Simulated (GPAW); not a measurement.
The system is AlNi.

```
Ni Al
1.0
     2.88100    0.00000    0.00000
     0.00000    2.88100    0.00000
     0.00000    0.00000    2.88100
Ni Al
1 1
Direct
  0.50000 0.50000 0.50000
  0.00000 0.00000 0.00000
```

* Program: GPAW 26.7.0
* Task: relaxation of cell and atoms
* Functional: PBEsol
* Dispersion: D3(BJ)+ATM
* Potentials or basis: PAW data sets generated in the run's folder for this functional
* Cutoff: 600 eV
* Basis: pw
* k mesh: 9 × 9 × 9
* Occupations: fermi-dirac, width 0.05 eV
* Spin: collinear spin, ferromagnetic start
* Starting moments: [1.0, 0.0] μB

At the start: pressure -6.6 GPa; volume 11.96 Å³/atom.

**Question.** Where does the relaxation end?

**Answer.** Over 3 steps the energy falls by 9.6 meV/atom and the volume is 11.49 Å³/atom (-3.9 %); space group Pm-3m (No. 221, to 0.05 Å); moment 0.00 μB per cell.

Step by step:
| step | energy change (eV) | largest force (eV/Å) | pressure (GPa) | volume (Å³) |
| --- | --- | --- | --- | --- |
| 1 | 0.0000 | 0.0000 | -6.59 | 23.91 |
| 2 | -0.0090 | 0.0000 | -4.90 | 23.66 |
| 3 | -0.0192 | 0.0000 | 0.26 | 22.98 |

Final structure:
```xyz
2
Lattice="2.8430 0.0000 0.0000 0.0000 2.8430 0.0000 0.0000 0.0000 2.8430" Properties=species:S:1:pos:R:3 pbc="T T T"
Ni    1.4215    1.4215    1.4215
Al    0.0000    0.0000    0.0000
```

Caveat: each step starts from the last one's moments, so a moment once lost doesn't come back; the stock nickel data set gives pressures a few GPa off other programs; the real-space grid changes only in steps as the cell moves; pairwise dispersion overbinds metals, which lowers pressure and volume.

Run time: the GPAW run behind this (2 atoms in its input) took 88 s of wall time on one thread of Arm Neoverse V1. The host was shared with other jobs, which can slow a run.
